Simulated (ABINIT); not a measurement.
# TiRh (P4/mmm) in ABINIT: convergence with k mesh

Aim: find how far k mesh must go before the results for TiRh settle, at PBE. This setting moves, with any that are tied to it; all else stays.

Everything below comes from runs of ABINIT 10.8.3 (patched build). Logs are shortened: lines on timing, memory, paths and dates and some standing lists are left out, and cuts for length are marked. The log counts tension as positive stress, the text compression.

### 1 Starting point

The structure is tetragonal, space group P4/mmm (No. 123). Conventional cell: a = 2.988 Å, b = 2.988 Å, c = 3.350 Å, α = 90.00°, β = 90.00°, γ = 90.00°. Around Rh (site symmetry 4/mmm) lie 8 Ti at 2.70 Å and 4 Rh at 2.99 Å. Around Ti (site symmetry 4/mmm) lie 8 Rh at 2.70 Å and 4 Ti at 2.99 Å.

### 2 With k mesh 2 × 2 × 1

run.abi reads:

```
# Pseudopotentials
pp_dirpath "./"
pseudos "Rh_ONCV_PBE-1.2.upf, Ti_ONCV_PBE-1.2.upf"

# Structure
acell 3*1.0
rprim
     5.6465016604     0.0000000000     0.0000000000
     0.0000000000     5.6465016604     0.0000000000
     0.0000000000     0.0000000000     6.3305825175
ntypat 2
znucl 45 22
natom 2
typat 1 2
xred
     0.0000000000     0.0000000000     0.0000000000
     0.5000000000     0.5000000000     0.5000000000

# Plane-wave basis
ecut 35.0

# k points
kptopt 1
ngkpt 2 2 1
nshiftk 1
shiftk 0.0 0.0 0.0

# Exchange and correlation
ixc 11

# Bands and occupations
nband 19
occopt 7
tsmear 0.05 eV

# SCF cycle
nstep 100
tolvrs 1.0e-10

# Output
iomode 3
prtwf 0
prtden 0
prteig 0
prtebands 0
enunit 1
prtvol 2
```

Potentials or basis: SG15 NC PBE v1.2.

Command:

```console
> abinit run.abi > log 2>&1
```

run.abo:

```text
.Version 10.8.3 of ABINIT
 Symmetries : space group P4/m m m (#123); Bravais tP (primitive tetrag.)
================================================================================
 Values of the parameters that define the memory need of the present run
     intxc =       0    ionmov =       0      iscf =       7    lmnmax =       6
     lnmax =       6     mgfft =      36  mpssoang =       3    mqgrid =    3001
     natom =       2  nloc_mem =       1    nspden =       1   nspinor =       1
    nsppol =       1      nsym =      16    n1xccc =       0    ntypat =       2
    occopt =       7   xclevel =       2
       mpw =        1009          nfft =       36864          nkpt =           3
================================================================================
================================================================================

--------------------------------------------------------------------------------
------------- Echo of variables that govern the present computation ------------
--------------------------------------------------------------------------------
 -outvars: echo values of preprocessed input variables --------
            acell      1.0000000000E+00  1.0000000000E+00  1.0000000000E+00 Bohr
              amu      1.02905500E+02  4.78800000E+01
             ecut      3.50000000E+01 Hartree
           enunit           1
              ixc          11
         kptrlatt        2    0    0      0    2    0      0    0    1
          kptrlen      6.33058252E+00
            natom           2
            nband          19
            ngfft          32      32      36
             nkpt           3
            nstep         100
             nsym          16
           ntypat           2
           occopt           7
           prtden           0
        prtebands           0
           prteig           0
           prtvol           2
            prtwf           0
            rprim      5.6465016604E+00  0.0000000000E+00  0.0000000000E+00
                       0.0000000000E+00  5.6465016604E+00  0.0000000000E+00
[... 169 lines left out ...]
   6.80124    6.91533    7.92158    7.92158   11.59768   12.65601   13.27808   13.27808
  14.39984   14.84552   15.15135
 Total charge density [el/Bohr^3]
)     Maximum=    1.2919E+00  at reduced coord.    0.9063    0.9375    0.9444
)Next maximum=    1.2919E+00  at reduced coord.    0.0938    0.9375    0.9444
)     Minimum=    2.5989E-02  at reduced coord.    0.3125    0.0000    0.5000
)Next minimum=    2.5989E-02  at reduced coord.    0.6875    0.0000    0.5000
   Integrated=    2.9000E+01

--- !EnergyTerms
iteration_state     : {dtset: 1, }
comment             : Components of total free energy in Hartree
kinetic             :  5.69626459410351E+01
hartree             :  3.05434854866370E+01
xc                  : -1.82346022396406E+01
Ewald energy        : -1.32567252724471E+02
psp_core            :  7.57876518688618E+00
local_psp           : -1.05158407692756E+02
non_local_psp       : -5.44609234653875E+00
internal            : -1.66321458388848E+02
'-kT*entropy'       : -5.18339622938783E-04
total_energy        : -1.66321976728471E+02
total_energy_eV     : -4.52585154995349E+03
band_energy         : -1.63302335368988E+01
...

 Cartesian components of stress tensor (hartree/bohr^3)
  sigma(1 1)=  4.41190723E-04  sigma(3 2)=  0.00000000E+00
  sigma(2 2)=  4.41190723E-04  sigma(3 1)=  0.00000000E+00
  sigma(3 3)= -9.89286075E-05  sigma(2 1)=  0.00000000E+00

-Cartesian components of stress tensor (GPa)         [Pressure= -7.6833E+00 GPa]
- sigma(1 1)=  1.29802792E+01  sigma(3 2)=  0.00000000E+00
- sigma(2 2)=  1.29802792E+01  sigma(3 1)=  0.00000000E+00
- sigma(3 3)= -2.91058012E+00  sigma(2 1)=  0.00000000E+00

== END DATASET(S) ==============================================================
================================================================================

 -outvars: echo values of variables after computation  --------
            acell      1.0000000000E+00  1.0000000000E+00  1.0000000000E+00 Bohr
           etotal     -1.6632197673E+02
            fcart     -0.0000000000E+00 -0.0000000000E+00 -0.0000000000E+00
                      -0.0000000000E+00 -0.0000000000E+00 -0.0000000000E+00
            rprim      5.6465016604E+00  0.0000000000E+00  0.0000000000E+00
                       0.0000000000E+00  5.6465016604E+00  0.0000000000E+00
                       0.0000000000E+00  0.0000000000E+00  6.3305825175E+00
           strten      4.4119072308E-04  4.4119072308E-04 -9.8928607470E-05
                       0.0000000000E+00  0.0000000000E+00  0.0000000000E+00
           xangst      0.0000000000E+00  0.0000000000E+00  0.0000000000E+00
                       1.4939999990E+00  1.4939999990E+00  1.6749999989E+00
             xred      0.0000000000E+00  0.0000000000E+00  0.0000000000E+00
                       5.0000000000E-01  5.0000000000E-01  5.0000000000E-01
 Calculation completed.
```

It took 3.4 s on 1 thread of Arm Neoverse V1, shared host; peak memory 0.06 GiB.

What came out:

* Free energy: -4525.8515 eV
* Pressure: -7.7 GPa
* Band gap on the k mesh: none (metal or under the smearing width)
* Valence electrons inside the program's atomic spheres: Rh 14.18; Ti 9.55

### 3 With k mesh 2 × 2 × 2

Changes to run.abi since step 2:

```diff
@@ -23,3 +23,3 @@
 kptopt 1
-ngkpt 2 2 1
+ngkpt 2 2 2
 nshiftk 1
```

Potentials or basis: SG15 NC PBE v1.2.

Command:

```console
> abinit run.abi > log 2>&1
```

It took 6.3 s on 1 thread of Arm Neoverse V1, shared host; peak memory 0.06 GiB.

It converged, with:

- Free energy: -4524.0154 eV
- Pressure: 3.5 GPa
- Band gap on the k mesh: none (metal or under the smearing width)
- Valence electrons inside the program's atomic spheres: Rh 14.23; Ti 9.57

### 4 With k mesh 4 × 4 × 3

Changes to run.abi since step 3:

```diff
@@ -23,3 +23,3 @@
 kptopt 1
-ngkpt 2 2 2
+ngkpt 4 4 3
 nshiftk 1
```

Command:

```console
> abinit run.abi > log 2>&1
```

Wall time 16 s (1 thread of Arm Neoverse V1, shared host); peak memory 0.06 GiB.

Results (log left out):

```yaml
Free_energy: -4525.2107 eV
Pressure: 0.9 GPa
Band_gap_on_the_k_mesh: none (metal or under the smearing width)
Valence_electrons_inside_the_program's_atomic_spheres: Rh 14.07; Ti 9.47
```

### 5 With k mesh 5 × 5 × 4

Changes to run.abi since step 4:

```diff
@@ -23,3 +23,3 @@
 kptopt 1
-ngkpt 4 4 3
+ngkpt 5 5 4
 nshiftk 1
```

Command:

```console
> abinit run.abi > log 2>&1
```

It took 28 s on 1 thread of Arm Neoverse V1, shared host; peak memory 0.07 GiB.

Results (log left out):

- Free energy: -4525.3971 eV
- Pressure: 0.5 GPa
- Band gap on the k mesh: none (metal or under the smearing width)
- Valence electrons inside the program's atomic spheres: Rh 14.08; Ti 9.45

### 6 With k mesh 6 × 6 × 5

Changes to run.abi since step 5:

```diff
@@ -23,3 +23,3 @@
 kptopt 1
-ngkpt 5 5 4
+ngkpt 6 6 5
 nshiftk 1
```

Potentials or basis: SG15 NC PBE v1.2.

Command:

```console
> abinit run.abi > log 2>&1
```

It took 44 s on 1 thread of Arm Neoverse V1, shared host; peak memory 0.07 GiB.

The run converged. Its results:

```yaml
Free_energy: -4525.2794 eV
Pressure: 1.0 GPa
Band_gap_on_the_k_mesh: none (metal or under the smearing width)
Valence_electrons_inside_the_program's_atomic_spheres: Rh 14.09; Ti 9.46
```

### 7 With k mesh 7 × 7 × 6

Changes to run.abi since step 6:

```diff
@@ -23,3 +23,3 @@
 kptopt 1
-ngkpt 6 6 5
+ngkpt 7 7 6
 nshiftk 1
@@ -46,2 +46 @@
 enunit 1
-prtvol 2
```

Command:

```console
> abinit run.abi > log 2>&1
```

It took 59 s on 1 thread of Arm Neoverse V1, shared host; peak memory 0.08 GiB.

Results (log left out):

```
Free energy                                           : -4525.3346 eV
Pressure                                              : 0.3 GPa
Band gap on the k mesh                                : none (metal or under the smearing width)
Valence electrons inside the program's atomic spheres : Rh 14.09; Ti 9.46
```

### 8 With k mesh 8 × 8 × 7

Changes to run.abi since step 7:

```diff
@@ -23,3 +23,3 @@
 kptopt 1
-ngkpt 7 7 6
+ngkpt 8 8 7
 nshiftk 1
```

Command:

```console
> abinit run.abi > log 2>&1
```

Wall time 84 s (1 thread of Arm Neoverse V1, shared host); peak memory 0.09 GiB.

Results (log left out):

```yaml
Free_energy: -4525.3315 eV
Pressure: 0.4 GPa
Band_gap_on_the_k_mesh: none (metal or under the smearing width)
Valence_electrons_inside_the_program's_atomic_spheres: Rh 14.09; Ti 9.46
```

### 9 With k mesh 10 × 10 × 9

Changes to run.abi since step 8:

```diff
@@ -23,3 +23,3 @@
 kptopt 1
-ngkpt 8 8 7
+ngkpt 10 10 9
 nshiftk 1
```

Potentials or basis: SG15 NC PBE v1.2.

Command:

```console
> abinit run.abi > log 2>&1
```

Wall time 2.4 min (1 thread of Arm Neoverse V1, shared host); peak memory 0.12 GiB.

The run converged. Its results:

```
Free energy                                           : -4525.3271 eV
Pressure                                              : 0.4 GPa
Band gap on the k mesh                                : none (metal or under the smearing width)
Valence electrons inside the program's atomic spheres : Rh 14.09; Ti 9.46
```

### 10 With k mesh 12 × 12 × 10

Changes to run.abi since step 9:

```diff
@@ -23,3 +23,3 @@
 kptopt 1
-ngkpt 10 10 9
+ngkpt 12 12 10
 nshiftk 1
```

Command:

```console
> abinit run.abi > log 2>&1
```

Run time: 3.9 min. Hardware: 1 thread of Arm Neoverse V1, shared host; peak memory 0.15 GiB.

The run converged. Its results:

* Free energy: -4525.3325 eV
* Pressure: 0.5 GPa
* Band gap on the k mesh: none (metal or under the smearing width)
* Valence electrons inside the program's atomic spheres: Rh 14.09; Ti 9.46

### 11 Result

| k mesh | energy less the tightest run, at zero smearing (meV/atom) | pressure (GPa) | SCF cycles | CPU time (s) | peak memory (GiB) |
| --- | --- | --- | --- | --- | --- |
| 2 × 2 × 1 | -256.67 | -7.68 | 14 | 3.4 | 0.06 |
| 2 × 2 × 2 | 659.64 | 3.51 | 16 | 6.3 | 0.06 |
| 4 × 4 × 3 | 61.99 | 0.90 | 14 | 16 | 0.06 |
| 5 × 5 × 4 | -31.34 | 0.47 | 16 | 28 | 0.07 |
| 6 × 6 × 5 | 26.67 | 1.03 | 15 | 44 | 0.07 |
| 7 × 7 × 6 | -0.83 | 0.29 | 15 | 59 | 0.08 |
| 8 × 8 × 7 | 0.77 | 0.45 | 14 | 84 | 0.09 |
| 10 × 10 × 9 | 3.28 | 0.38 | 14 | 150 | 0.12 |
| 12 × 12 × 10 | 0.00 | 0.47 | 14 | 230 | 0.15 |

Against the tightest run, the pressure stays within 0.1 GPa from 8 × 8 × 7 on. Not settled before the last step: the energy (to 1 meV/atom). Meshes of other sizes hit other points, so gaps and Fermi surfaces needn't settle smoothly. The tightest run that finished is the yardstick and may itself not be fully converged.
